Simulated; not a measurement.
# HfSiSe: a Se atom hops into a vacancy

One Se atom is taken out of a 2×2×1 supercell of HfSiSe. How high is the barrier for its neighbour Se5, 3.57 Å away, to move into the hole? The program relaxes both ends, then the band.

Program: an electronic-structure code. Level of theory: DFT PBE, plane waves, PAW, scalar-relativistic, no spin polarisation. These are calculated values, not measurements.

## Step 1: The starting structure

The cell holds 23 atoms (Hf8Se7Si8): a = 7.189 Å, b = 7.189 Å, c = 8.238 Å, α = 90.00°, β = 90.00°, γ = 90.00°.

The empty site lies at (0.01, 5.41, 5.03) Å, and Se5 starts at (0.00, 1.84, 5.07) Å. All atoms were shaken by about 0.02 Å to break the symmetry.

As a file:

```xyz
23
Lattice="7.1887 0.0000 0.0000 0.0000 7.1887 0.0000 0.0000 0.0000 8.2383" Properties=species:S:1:pos:R:3 pbc="T T T"
Hf    0.0218    1.7957    2.1637
Hf    1.8131    0.0025    6.1327
Si   -0.0062   -0.0102    0.0155
Si    1.7939    1.8073   -0.0084
Se   -0.0039    1.8402    5.0660
Se    1.7835    0.0169    3.1812
Hf    0.0334    5.4004    2.1305
Hf    1.8220    3.5984    6.0998
Si    0.0028    3.5646   -0.0232
Si    1.8076    5.4093   -0.0171
Se    1.7732    3.5844    3.1632
Hf    3.5641    1.7572    2.1385
Hf    5.3673    0.0361    6.1030
Si    3.6296    0.0130   -0.0251
Si    5.3868    1.8054   -0.0274
Se    3.5523    1.8272    5.0646
Se    5.4084   -0.0159    3.1862
Hf    3.5483    5.3807    2.1566
Hf    5.3933    3.5637    6.0975
Si    3.5914    3.6118    0.0445
Si    5.3861    5.3983    0.0106
Se    3.6158    5.3741    5.1008
Se    5.3670    3.5970    3.1648
```

## Step 2: The band

crystal.atoms is the first end and neb.final_atoms the second, which differs in Se5 alone.

File input.yaml:

```yaml
crystal:
  lattice:
    - [7.188666, 0.0, 0.0]
    - [0.0, 7.188666, 0.0]
    - [0.0, 0.0, 8.238251]
  atoms:
    - { symbol: Hf, position: [0.00303831, 0.24980037, 0.26264365] }
    - { symbol: Hf, position: [0.2522126, 0.00035465, 0.74442372] }
    - { symbol: Si, position: [-0.0008631, -0.00141978, 0.00188353] }
    - { symbol: Si, position: [0.24954623, 0.25140922, -0.00102012] }
    - { symbol: Se, position: [-0.00054119, 0.2559918, 0.61493723] }
    - { symbol: Se, position: [0.24809252, 0.00234716, 0.38615159] }
    - { symbol: Hf, position: [0.0046497, 0.75124372, 0.25861595] }
    - { symbol: Hf, position: [0.25345335, 0.50056251, 0.74042918] }
    - { symbol: Si, position: [0.0003903, 0.49586167, -0.00281555] }
    - { symbol: Si, position: [0.25144673, 0.75247535, -0.00207226] }
    - { symbol: Se, position: [0.24666447, 0.49861651, 0.38396827] }
    - { symbol: Hf, position: [0.49579776, 0.2444447, 0.25958042] }
    - { symbol: Hf, position: [0.74663638, 0.00502587, 0.74081425] }
    - { symbol: Si, position: [0.50490407, 0.00180188, -0.00304288] }
    - { symbol: Si, position: [0.749348, 0.25114113, -0.00332072] }
    - { symbol: Se, position: [0.4941495, 0.25417786, 0.61476186] }
    - { symbol: Se, position: [0.75235508, -0.00221593, 0.38675427] }
    - { symbol: Hf, position: [0.49360195, 0.74850104, 0.26177847] }
    - { symbol: Hf, position: [0.75024864, 0.49573242, 0.74014542] }
    - { symbol: Si, position: [0.49959263, 0.50243244, 0.00539689] }
    - { symbol: Si, position: [0.74924269, 0.75095137, 0.00128213] }
    - { symbol: Se, position: [0.50298846, 0.74757487, 0.61916037] }
    - { symbol: Se, position: [0.74659147, 0.50036797, 0.38415852] }
kpoints:
  mp_grid: { grid: [2, 2, 2] }
magnetization:
  spin_polarized: false
scf:
  occupations: { method: fermi_dirac, width: 0.1 }
hamiltonian:
  pseudopotentials: { kind: paw }
  xc: pbe
basis:
  ecutwfc: 420
neb:
  images: 3
  relax_end_points: true
  climbing: true
  f_tol: 0.05
  max_iterations: 40
  order_check: false
  final_atoms:
    - { symbol: Hf, position: [0.00303831, 0.24980037, 0.26264365] }
    - { symbol: Hf, position: [0.2522126, 0.00035465, 0.74442372] }
    - { symbol: Si, position: [-0.0008631, -0.00141978, 0.00188353] }
    - { symbol: Si, position: [0.24954623, 0.25140922, -0.00102012] }
    - { symbol: Se, position: [0.00108918, 0.75228791, 0.6111481] }
    - { symbol: Se, position: [0.24809252, 0.00234716, 0.38615159] }
    - { symbol: Hf, position: [0.0046497, 0.75124372, 0.25861595] }
    - { symbol: Hf, position: [0.25345335, 0.50056251, 0.74042918] }
    - { symbol: Si, position: [0.0003903, 0.49586167, -0.00281555] }
    - { symbol: Si, position: [0.25144673, 0.75247535, -0.00207226] }
    - { symbol: Se, position: [0.24666447, 0.49861651, 0.38396827] }
    - { symbol: Hf, position: [0.49579776, 0.2444447, 0.25958042] }
    - { symbol: Hf, position: [0.74663638, 0.00502587, 0.74081425] }
    - { symbol: Si, position: [0.50490407, 0.00180188, -0.00304288] }
    - { symbol: Si, position: [0.749348, 0.25114113, -0.00332072] }
    - { symbol: Se, position: [0.4941495, 0.25417786, 0.61476186] }
    - { symbol: Se, position: [0.75235508, -0.00221593, 0.38675427] }
    - { symbol: Hf, position: [0.49360195, 0.74850104, 0.26177847] }
    - { symbol: Hf, position: [0.75024864, 0.49573242, 0.74014542] }
    - { symbol: Si, position: [0.49959263, 0.50243244, 0.00539689] }
    - { symbol: Si, position: [0.74924269, 0.75095137, 0.00128213] }
    - { symbol: Se, position: [0.50298846, 0.74757487, 0.61916037] }
    - { symbol: Se, position: [0.74659147, 0.50036797, 0.38415852] }
```

On the command line:

```
> dft run input.yaml --threads 4 --pin off --max-ram 8192MiB --backend cpu --events-out ev --progress --plain --runs-dir out
```

The program printed (excerpt; [...] marks lines left out):

```text
Warning: neb: disabling space-group detection — the band's intermediate images generally break the endpoint symmetry, so no spatial operation reduces the k-mesh or symmetrises the density, except that a semilocal band can use its path's symmetry ahead of convergence; time reversal is [...]
Warning: RAYON_NUM_THREADS=4 ignored (pool sized by the plan → 4); use --threads N
[...]
Pseudopotentials: kind: paw
Pseudopotential: Hf, paw, valence charge 26, recommended cutoff 420 eV (normal), Hf.paw
Pseudopotential: Si, paw, valence charge 4, recommended cutoff 420 eV (normal), Si.paw
Pseudopotential: Se, paw, valence charge 16, recommended cutoff 420 eV (normal), Se.paw
Functional definition: PBE
[...]
parallel-image band execution: 3 concurrent image workers
NEB image 0
Crystal: 23 atoms, lattice volume = 425.727 Å³
Basis set: ecut = 420 eV, 8315 PW (Γ), exchange–correlation on 100×100×120 points (8 copies of the dense FFT grid, shifted against one another)
Bands: 212, of which v1, the nominal top of the filled ones, is band 176 counted from 1 (175 counted from 0)
Symmetry: 1 space group operations
k-points: 8
[...]
SCF iter   1: F=—  HF=-169161.072238 eV  |F-HF|=—  |Δ(HF+E_count)|=         —  Δρ=4.39e-3  dr2=1.42e-1  ethr=1.77e-3  ⟨swp⟩=5.5  Hψ=5747  notcnv=0  defer=16
[...]
NSCF: frozen V_eff on 8 k-points
NEB image 4
[...]
NSCF: frozen V_eff on 8 k-points
NEB end point (image 0): max|allowed force component| = 9.422e-1 eV/Å (the criterion of neb.relax_end_points is 1.000e-2)
NEB end point (image 4): max|allowed force component| = 8.943e-1 eV/Å (the criterion of neb.relax_end_points is 1.000e-2)
NEB image 0, for its relaxation
[...]
NEB image 0, for its relaxation
[...]
SCF iter   7: F=—  HF=-169160.732319 eV  |F-HF|=—  |Δ(HF+E_count)|=   1.81e-4  Δρ=1.89e-4  dr2=3.49e-4  ethr=6.75e-7  ⟨swp⟩=2.0  Hψ=2842  notcnv=0  defer=120
```

## Step 3: The output, continued

Output, continued (excerpt; [...] marks lines left out):

```text
SCF iter   8: F=—  HF=-169160.732328 eV  |F-HF|=—  |Δ(HF+E_count)|=   8.87e-6  Δρ=7.18e-5  dr2=5.42e-5  ethr=9.91e-8  ⟨swp⟩=2.0  Hψ=2968  notcnv=0  defer=120
[...]
NEB image 0, for its relaxation
[...]
NEB image 0, for its relaxation
[...]
NEB image 0
[...]
NSCF: frozen V_eff on 8 k-points
NEB end point (image 0): relaxed in 35 SCF iterations, 0.309733 eV lower, largest move of an atom 0.076 Å; not tested for a saddle point
NEB image 4, for its relaxation
[...]
NEB image 4, for its relaxation
[...]
NEB image 4, for its relaxation
[...]
NEB image 4, for its relaxation
[...]
NEB image 4
[...]
NSCF: frozen V_eff on 8 k-points
NEB end point (image 4): relaxed in 35 SCF iterations, 0.301189 eV lower, largest move of an atom 0.100 Å; not tested for a saddle point
NEB image 1
SCF iter   1: F=—  HF=-169157.921411 eV  |F-HF|=—  |Δ(HF+E_count)|=         —  Δρ=4.64e-3  dr2=1.46e-1  ethr=1.77e-3  ⟨swp⟩=5.4  Hψ=5808  notcnv=0  defer=20
```

## Step 4: The log goes on

The log, continued (excerpt; [...] marks lines left out):

```text
[...]
SCF iter   2: F=—  HF=-169157.917002 eV  |F-HF|=—  |Δ(HF+E_count)|=   4.41e-3  Δρ=2.92e-3  dr2=7.06e-2  ethr=4.15e-5  ⟨swp⟩=2.0  Hψ=2738  notcnv=0  defer=40
[...]
NEB image 2
[...]
NEB image 3
[...]
SCF iter  11: F=-169157.908965 eV  HF=-169157.908965 eV  |F-HF|=4.78e-8  |Δ(HF+E_count)|=   3.20e-9  Δρ=2.59e-6  dr2=6.91e-8  ethr=2.84e-11  ⟨swp⟩=4.5  Hψ=7301  notcnv=0
[...]
NEB iter   1: max|band force component| = 1.054e1 eV/Å  barrier→ = 8.7778 eV  barrier← = 8.7778 eV  Δτ_max = 0.2000 Å  (59 SCF iters)
[...]
NEB iter   6: max|band force component| = 6.836e-2 eV/Å  barrier→ = 4.2081 eV  barrier← = 4.2081 eV  CI = image 2  Δτ_max = 0.0159 Å  (22 SCF iters)
NEB iter   7: max|band force component| = 2.204e-2 eV/Å  barrier→ = 4.2050 eV  barrier← = 4.2050 eV  CI = image 2  Δτ_max = 0.0000 Å  (19 SCF iters)
SCF converged after 7 iterations
Free energy (F): -169157.167678 eV
[...]
    - { symbol: Hf, position: [0.7377209478914949, 0.00023128888431585021, 0.7492436362934799] }
    - { symbol: Si, position: [0.49975478021580816, 0.00023201152627344514, 0.004160378148574913] }
    - { symbol: Si, position: [0.7500058328535757, 0.2434271948535901, 0.003494982189156142] }
    - { symbol: Se, position: [0.4997548731905033, 0.2554907292157907, 0.6212163928403193] }
    - { symbol: Se, position: [0.7687672977937037, 0.00023241513569900987, 0.40031489142431076] }
    - { symbol: Hf, position: [0.4997549224096393, 0.7663568136409153, 0.2587289020852586] }
    - { symbol: Hf, position: [0.7275353058955546, 0.5002286279271265, 0.7716754936292977] }
    - { symbol: Si, position: [0.49975448960909263, 0.5002330421551382, 0.01992455635721179] }
    - { symbol: Si, position: [0.7500058689025794, 0.7570347362529439, 0.003492952762126165] }
    - { symbol: Se, position: [0.4997549221852149, 0.7449725386664278, 0.621217180793904] }
    - { symbol: Se, position: [0.7344565820209595, 0.5002332333205516, 0.33703344713201044] }
```

It took 8 min on 4 threads of Arm Neoverse V2, shared host; peak memory 3.3 GiB.

## Step 5: The band, image by image

Images 0 and 4 are the ends. Energies count from image 0; the path length is the program's own measure over all atoms.

```tsv
image	path (Å)	energy (eV)	Se5 x y z (Å)	band force (eV/Å)
0	0.000	0.0000	0.00 1.80 5.12	-
1	0.992	2.0296	0.00 2.64 4.93	0.008
2*	1.985	4.2050	0.00 3.60 4.82	0.022
3	2.977	2.0304	0.00 4.55 4.93	0.008
4	3.969	0.0000	0.00 5.39 5.12	-
```

The star marks the climbing image.

image, energy (eV) and a bar:
```
        0      0.000 
        1      2.030 ##############
        2      4.205 ##############################
        3      2.030 ##############
        4      0.000
```

The top of the band by iteration:

```tsv
iteration	highest image above image 0 (eV)	largest band force (eV/Å)
1	8.7778	10.542
2	5.0185	1.883
3	4.3851	0.866
4	4.2623	0.517
5	4.2175	0.198
6	4.2081	0.068
7	4.2050	0.022
```

The band as a trajectory file:

```xyz
23
Lattice="7.189 0.000 0.000 0.000 7.189 0.000 0.000 0.000 8.238" Properties=species:S:1:pos:R:3 pbc="T T T" image=0 dE=0.0000
Hf   -0.002    1.799    2.104
Hf    1.803    0.010    6.137
Si   -0.002   -0.009   -0.029
Si    1.801    1.799    0.011
Se   -0.002    1.799    5.118
Se    1.755   -0.038    3.177
Hf   -0.002    5.394    2.069
Hf    1.803    3.589    6.137
Si   -0.002    3.608   -0.029
Si    1.784    5.394   -0.029
Se    1.755    3.637    3.177
Hf    3.592    1.799    2.134
Hf    5.382    0.010    6.137
Si    3.592    0.008    0.011
Si    5.384    1.799    0.011
Se    3.592    1.799    5.090
Se    5.430   -0.038    3.177
Hf    3.592    5.394    2.104
Hf    5.382    3.589    6.137
Si    3.592    3.591    0.011
Si    5.401    5.394   -0.029
Se    3.592    5.394    5.118
Se    5.430    3.637    3.177
23
Lattice="7.189 0.000 0.000 0.000 7.189 0.000 0.000 0.000 8.238" Properties=species:S:1:pos:R:3 pbc="T T T" image=1 dE=2.0296
Hf   -0.002    1.805    2.089
Hf    1.833    0.027    6.151
Si   -0.002   -0.017   -0.067
Si    1.801    1.761    0.024
Se   -0.002    2.639    4.931
Se    1.683   -0.020    3.266
Hf   -0.002    5.389    2.054
Hf    1.916    3.621    6.278
Si   -0.002    3.592   -0.010
Si    1.788    5.419    0.008
Se    1.853    3.631    2.924
Hf    3.592    1.718    2.140
Hf    5.352    0.027    6.151
Si    3.592   -0.009    0.021
Si    5.384    1.761    0.024
Se    3.592    1.821    5.103
Se    5.502   -0.020    3.266
Hf    3.592    5.470    2.115
Hf    5.269    3.621    6.278
Si    3.592    3.571    0.115
Si    5.396    5.419    0.008
Se    3.592    5.391    5.115
Se    5.332    3.631    2.924
23
Lattice="7.189 0.000 0.000 0.000 7.189 0.000 0.000 0.000 8.238" Properties=species:S:1:pos:R:3 pbc="T T T" image=2 dE=4.2050
Hf   -0.002    1.808    2.067
Hf    1.882    0.002    6.172
Si   -0.002    0.002   -0.082
Si    1.794    1.750    0.029
Se   -0.002    3.596    4.819
Se    1.659    0.002    3.298
Hf   -0.002    5.384    2.067
Hf    1.955    3.596    6.357
Si   -0.002    3.596    0.011
Si    1.794    5.442    0.029
Se    1.905    3.596    2.777
Hf    3.593    1.683    2.131
Hf    5.303    0.002    6.172
Si    3.593    0.002    0.034
Si    5.392    1.750    0.029
Se    3.593    1.837    5.118
Se    5.526    0.002    3.298
Hf    3.593    5.509    2.131
Hf    5.230    3.596    6.357
Si    3.593    3.596    0.164
Si    5.392    5.442    0.029
Se    3.593    5.355    5.118
Se    5.280    3.596    2.777
23
Lattice="7.189 0.000 0.000 0.000 7.189 0.000 0.000 0.000 8.238" Properties=species:S:1:pos:R:3 pbc="T T T" image=3 dE=2.0304
Hf   -0.002    1.803    2.053
Hf    1.833   -0.024    6.151
Si   -0.002    0.020   -0.068
Si    1.789    1.773    0.008
Se   -0.002    4.553    4.930
Se    1.683    0.023    3.266
Hf   -0.002    5.387    2.088
Hf    1.916    3.571    6.277
Si   -0.002    3.600   -0.010
Si    1.801    5.431    0.024
Se    1.854    3.561    2.924
Hf    3.593    1.722    2.114
Hf    5.353   -0.024    6.151
Si    3.593    0.013    0.021
Si    5.397    1.773    0.008
Se    3.593    1.801    5.115
Se    5.502    0.023    3.266
Hf    3.593    5.474    2.140
Hf    5.269    3.571    6.277
Si    3.593    3.621    0.114
Si    5.384    5.431    0.024
Se    3.593    5.371    5.102
Se    5.332    3.561    2.924
23
Lattice="7.189 0.000 0.000 0.000 7.189 0.000 0.000 0.000 8.238" Properties=species:S:1:pos:R:3 pbc="T T T" image=4 dE=0.0000
Hf   -0.002    1.798    2.066
Hf    1.804   -0.007    6.136
Si   -0.001    0.012   -0.031
Si    1.785    1.798   -0.031
Se   -0.001    5.393    5.117
Se    1.755    0.042    3.175
Hf   -0.002    5.393    2.103
Hf    1.804    3.604    6.136
Si   -0.002    3.584   -0.031
Si    1.801    5.393    0.010
Se    1.755    3.555    3.175
Hf    3.593    1.798    2.103
Hf    5.381   -0.007    6.136
Si    3.593   -0.004    0.010
Si    5.401    1.798   -0.031
Se    3.593    1.798    5.117
Se    5.431    0.042    3.175
Hf    3.593    5.393    2.133
Hf    5.381    3.604    6.136
Si    3.593    3.601    0.010
Si    5.384    5.393    0.010
Se    3.593    5.393    5.088
Se    5.430    3.555    3.175
```

## Step 6: Results

| quantity | value |
| --- | --- |
| relaxation of the ends | 0.310 eV lower, moves up to 0.08 Å; 0.301 eV lower, moves up to 0.10 Å |
| barrier forwards | 4.20 eV |
| barrier backwards | 4.21 eV |
| second end relative to first | 0.000 eV |
| highest image | 2 of 0 to 4, climbing |
| band iterations | 7 |

What this shows: The top lies 4.20 eV above the first end, or 163 kT at room temperature; with a typical attempt rate of 10^13 per second that is roughly 10^-58 events a second. Both ends agree in energy to 1 meV. The input switches the test of curvatures off, so the top was not shown to be a first-order saddle. In 23 atoms the vacancy feels its images, and neither cell size nor mesh was tested.
